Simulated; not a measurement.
Random displacements in Al2O3

The calculation used DFT PBE, scalar-relativistic, plane waves, PAW. Settings: plane waves to 420 eV, k-mesh 6×6×6 (Γ-centred), Gaussian smearing 0.05 eV. No spin polarisation. Energies are free energies at this smearing, counted from the undisturbed cell; pressure is positive in compression.

The undisturbed cell (relaxed at this level):

```yaml
crystal:
  lattice:
    - [2.40435, 1.38815, 4.37448]
    - [-2.40435, 1.38815, 4.37448]
    - [0.00000, -2.77631, 4.37448]
  atoms:
    - { symbol: Al, position: [0.85215, 0.85215, 0.85215] }
    - { symbol: Al, position: [0.64785, 0.64785, 0.64785] }
    - { symbol: Al, position: [0.14785, 0.14785, 0.14785] }
    - { symbol: Al, position: [0.35215, 0.35215, 0.35215] }
    - { symbol: O, position: [0.05618, 0.44382, 0.75000] }
    - { symbol: O, position: [0.75000, 0.05618, 0.44382] }
    - { symbol: O, position: [0.44382, 0.75000, 0.05618] }
    - { symbol: O, position: [0.94382, 0.55618, 0.25000] }
    - { symbol: O, position: [0.25000, 0.94382, 0.55618] }
    - { symbol: O, position: [0.55618, 0.25000, 0.94382] }
```

After a displacement of all atoms with no net shift, the run gives ΔE = 18.2 meV/atom; stress (xx, yy, zz, yz, xz, xy; compression positive) (0.93, -1.15, 1.30, -0.70, -0.47, -0.14) GPa; gap on the mesh 5.63 eV.

```
atom Fx (eV/Å) Fy Fz
 Al1      0.061   0.714   0.734
 Al2      0.025   0.208  -0.639
 Al3     -0.518  -0.588   0.528
 Al4     -0.033  -0.469  -0.490
  O5     -0.723   0.053   0.339
  O6      0.750  -0.492   0.316
  O7      0.490  -0.102  -0.565
  O8      0.422   0.767  -0.510
  O9     -0.283   0.408  -0.332
 O10     -0.191  -0.498   0.618
```

Task: Which displacements (Å, in the unstrained cell) and strain were applied?

Result:
```
atom ux uy uz
 Al1   0.01  -0.04  -0.01
 Al2  -0.01  -0.01   0.03
 Al3   0.02   0.03  -0.02
 Al4  -0.01   0.03   0.01
  O5   0.02  -0.01  -0.02
  O6  -0.04   0.06  -0.03
  O7   0.00   0.01   0.04
  O8  -0.01  -0.04   0.04
  O9   0.02  -0.05   0.02
 O10  -0.01   0.03  -0.06
```
The cell is not strained.

Cost: 1 run of about 0.24 core-minutes, on Intel Xeon 6975P-C (Granite Rapids) (shared hosts).